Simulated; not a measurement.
**SrAlSi: how the free axis answers a strain**

SrAlSi, P-6m2, a = 4.242 Å, c = 4.636 Å. The structure is a Materials Project entry; whether it is the stable form wasn't checked. The program: PBEsol, PAW, 420 eV, Γ-centred 12×12×10 mesh on 3 atoms, Gaussian smearing 0.10 eV; no spin polarisation. Series: uniaxial strain along c, with a, b and atoms relaxed; x is the strain in per cent. y is the change of a in per cent of 4.242 Å.

| x (%) | y (%) |
| --- | --- |
| -3.0 | ? |
| -2.0 | 0.30 |
| -1.0 | 0.16 |
| 0.0 | 0.00 |
| 1.0 | -0.12 |
| 2.0 | -0.22 |
| 3.0 | -0.33 |

Fit y = c1 x + c2 x² to the other rows, say what c1 measures, and predict the missing y.

Least squares on the rows shown. y = −0.1341 x + 0.008777 x². So −c1 = 0.134 is Poisson's ratio for this pair of axes. At x = -3.0 the fit asked for gives 0.48 %. The run gave 0.41 %, so the fit is 0.07 % too high, 9.5 % of the span of the series, against an rms of 0.01 % on the fitted rows. The row lies outside the fitted range. With a term in x³ added, a fit to the same known rows predicts 0.50 %, further off still.

Wall time of the runs with 3 atoms in the input, where recorded: PBEsol single point, 9.7 s; PBEsol cell relaxation (6 runs), 81 s to 1.7 min each. They ran on one thread (processor not recorded). This isn't a like-for-like benchmark. The program was a development build.
